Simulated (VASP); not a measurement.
Here is a VASP 6.6.1 calculation.

INCAR

```
SYSTEM = TiNi
  PREC = Accurate
  ENCUT = 520
  EDIFF = 1E-7
  ISMEAR = -1
  SIGMA = 0.05
  LREAL = .FALSE.
  LASPH = .TRUE.
  NELM = 120
  ALGO = Normal
  ISIF = 2
  LWAVE = .FALSE.
  LCHARG = .FALSE.
  ISPIN = 2
  MAGMOM = 0 0 0.8 0.8
  LORBIT = 11
  LMAXMIX = 4
  METAGGA = R2SCAN
  LMIXTAU = .TRUE.
  LEFG = .TRUE.
```

Contents of KPOINTS:

```
regular mesh
0
G
  11 8 7
  0 0 0
```

File POSCAR:

```
TiNi
1.0
    2.8837000000      0.0000000000      0.0000000000
    0.0000000000      4.1062000000      0.0000000000
   -0.6445746915      0.0000000000      4.6226773873
Ti Ni
2 2
Direct
    0.4113000000      0.7500000000      0.7184000000
    0.5887000000      0.2500000000      0.2816000000
    0.9613000000      0.2500000000      0.8252000000
    0.0387000000      0.7500000000      0.1748000000
```

Potentials or basis: VASP PAW PBE potentials, release 64 (Ti_sv, Ni).

Launch:

```bash
$ cat potpaw_PBE.64/Ti_sv/POTCAR potpaw_PBE.64/Ni/POTCAR > POTCAR
$ mpirun -np 1 vasp_std > vasp.out
```

What does it give for the net moment?

0.00 μB per cell.

Estimate the band gap on the k mesh.

none (metal or under the smearing width).

Forces in eV/Å, atoms in the order of the input:
```
Ti   0.047  0.000  0.011
Ti  -0.047  0.000 -0.011
Ni  -0.079  0.000  0.112
Ni   0.079  0.000 -0.112
```

Caveat: the PAW data sets were made with another functional, which shifts forces and pressure a little.

The VASP run behind this (4 atoms in its input) needed 35 min of wall time on one MPI rank of Intel Xeon Platinum 8259CL (Skylake/Cascade Lake). The host was shared with other jobs.
